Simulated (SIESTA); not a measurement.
Crystal: SiC (Moissanite 3C).

```xyz
2
Lattice="0.0000 2.1790 2.1790 2.1790 0.0000 2.1790 2.1790 2.1790 0.0000" Properties=species:S:1:pos:R:3 pbc="T T T"
Si    0.0000    0.0000    0.0000
C     3.2685    3.2685    3.2685
```

Base run:

| Property | Result |
| --- | --- |
| Program | SIESTA 5.4.2 |
| Functional | PBE |
| Potentials or basis | PseudoDojo 0.4 standard (PBE files) |
| Basis | DZP (energy shift 0.003 Ry) |
| Grid cutoff | 500 Ry |
| Energy shift | 0.003 Ry |
| k mesh | 10 × 10 × 10 |
| Occupations | fermi-dirac, width 0.05 eV |
| Spin | no spin polarisation |

Its results: band gap on the k mesh 1.35 eV, indirect (least direct gap 4.56 eV); pressure 6.2 GPa.

Q: The run is repeated on the same cell with these changes: basis from DZP (energy shift 0.003 Ry) to DZ (energy shift 0.003 Ry). What comes out?

A: Band gap on the k mesh 1.43 eV, indirect (least direct gap 5.48 eV); pressure 24.5 GPa.

Caveats: the basis of atomic orbitals isn't converged, which shifts pressures, moduli and gaps; the basis has no polarisation orbitals (some runs); so large a pressure means that the cell lies far from this level's equilibrium, or that cutoff or potentials fall short (some runs).

Run times: of two timed runs behind this (PBE band structure; inputs of 2 atoms), the shorter took 9 s of wall time and the longer 31 s, on one thread of Intel Xeon 6975P-C (Granite Rapids). The hosts were shared with other jobs, which can slow a run.
